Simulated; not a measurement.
CsMg3:

```
CELL_PARAMETERS angstrom
3.75260 0.00000 0.00000
0.00000 4.90076 0.00000
0.00000 0.00000 8.43452
ATOMIC_POSITIONS crystal
Cs 0.50000 0.00000 0.13759
Mg 0.50000 0.50000 0.74904
Mg 0.00000 0.50000 0.44918
Mg 0.00000 0.00000 0.66419
```

The cell comes from a database or a generator and needn't be the stable form of this composition.

Base run:

```yaml
Program: an electronic-structure code
Functional: LDA
Potentials_or_basis: built-in PAW
Cutoff: "420 eV (not typed: the program's choice for these potentials)"
k_mesh: 5 × 5 × 3
Occupations: fermi-dirac, width 0.05 eV
Spin: no spin polarisation
```

Its results: band gap on the k mesh none (metal or under the smearing width); pressure -1.3 GPa; largest force 0.092 eV/Å.

Problem. The run is repeated on the same cell with these changes: functional from LDA to PBE. What comes out?

Solution. Band gap on the k mesh none (metal or under the smearing width); pressure -0.1 GPa; largest force 0.085 eV/Å.

PBE binds less tightly than LDA, so the same cell stands under more pressure.

Caveats: spin-orbit coupling is left out, which moves the levels of the heavy elements (some runs); the PAW data sets come from PBE, with cores solved anew for the run's functional, which leaves a small shift of forces and pressure (some runs).

Wall-clock times with 4 atoms in the input: PBE single point, 3.9 s; LDA band structure, 18 s. They ran on 2 threads of Arm Neoverse V2. Launch command: `dft run input.yaml --threads 2 --pin off --max-ram 5632MiB --backend cpu --events-out ev --progress --plain --runs-dir out`. This isn't a like-for-like benchmark. The hosts were shared, and the program was a development build.
